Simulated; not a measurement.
**BN with oxygen replacing N — gradients around a point defect**

Defect: oxygen replacing N, cell charge +1, 54 atoms; a supercell of BN (zinc blende type, F-43m) built from a structure deposited in the COD, with the ions relaxed around the defect (PBE).

Space group F-43m (No. 216); a = 10.8450 Å.

| site | Wyckoff | site symmetry | x | y | z |
| --- | --- | --- | --- | --- | --- |
| B1 | 16e | .3m | 0.4124 | 0.0876 | 0.4124 |
| B3 | 24g | 2.mm | 0.7500 | 0.0840 | 0.7500 |
| B5 | 48h | ..m | 0.7507 | 0.9169 | 0.5831 |
| B14 | 4d | -43m | 0.7500 | 0.7500 | 0.7500 |
| B18 | 16e | .3m | 0.0832 | 0.5832 | 0.9168 |
| O | 4a | -43m | 0.5000 | 0.0000 | 0.5000 |
| N29 | 48h | ..m | 0.6663 | 0.0001 | 0.6663 |
| N32 | 16e | .3m | 0.8334 | 0.8334 | 0.6666 |
| N36 | 16e | .3m | 0.1667 | 0.6667 | 0.8333 |
| N42 | 24f | 2.mm | 0.0000 | 0.6666 | 0.0000 |

One atom of each set is listed; the run and its k-mesh use a cell of 54 atoms with edges of 7.67, 7.67, 7.67 Å.

Method: Kohn–Sham DFT, PBE, plane waves and PAW, scalar-relativistic, 420 eV cutoff, Γ-centred 3×3×3 k-points, Fermi–Dirac smearing 0.01 eV, cell charge +1.

Conventions: |V_zz| ≥ |V_yy| ≥ |V_xx|, η = (V_xx − V_yy)/V_zz, C_Q = eQV_zz/h.

Moments used: Q(17O) = -25.58 mb; Q(11B) = 40.59 mb; Q(14N) = 20.44 mb.

Task: List the sites by distance from the defect with their parameters.

Result: The run is not spin-polarised.

| site | atoms alike | distance (Å) | to the next image (Å) | V_zz (10²¹ V/m²) | η | C_Q (MHz) |
| --- | --- | --- | --- | --- | --- | --- |
| O | 1 | 0.00 | 7.67 | 0.00 | – | 0 |
| B1 | 4 | 1.64 | 6.40 | 2.02 | 0.00 | 1.99 |
| N29 | 12 | 2.55 | 5.12 | 0.43 | 0.94 | 0.211 |
| B5 | 12 | 3.00 | 5.34 | -0.14 | 0.95 | -0.135 |
| N42 | 6 | 3.62 | 5.72 | 0.052 | 0.87 | 0.026 |
| B3 | 6 | 3.94 | 3.94 | -0.16 | 0.91 | -0.157 |
| N32 | 4 | 4.43 | 4.43 | -0.14 | 0.00 | -0.067 |
| N36 | 4 | 4.43 | 4.43 | -0.085 | 0.00 | -0.042 |
| B14 | 1 | 4.70 | 4.70 | 0.00 | – | 0 |
| B18 | 4 | 4.70 | 4.70 | 0.049 | 0.00 | 0.049 |

In the pure host every site is cubic and has no gradient, so all of these come from the defect and its images; values under about 0.05 can also be noise of the relaxation.

The impurity has 4 B at 1.64 Å.

The defect repeats with the cell of 54 atoms, so it feels its images. B3, N32, N36, B14 and B18 lie about as near to a second image as to the first, so V_zz and η there (zeros too) aren't those beside a lone defect. The relaxation keeps the site symmetry -43m of the start, so the impurity can't leave its site; a start off the site could end lower. A uniform background compensates the cell's charge. The cell keeps the host's lattice, and with the defect in it the PBE pressure is 6 GPa (in a charged cell this depends on the convention for the mean potential). Where η is near 1 the sign of V_zz means little.

Time and hardware: the run behind this (54 atoms in its input) took 2 min of wall time on one thread of Arm Neoverse V1, with a peak memory of 0.75 GiB. Command: `dft run input.yaml --threads 1 --pin off --max-ram 3072MiB --backend cpu --events-out ev --progress --plain --runs-dir out`. The machine was shared with other jobs. The program was a development build.
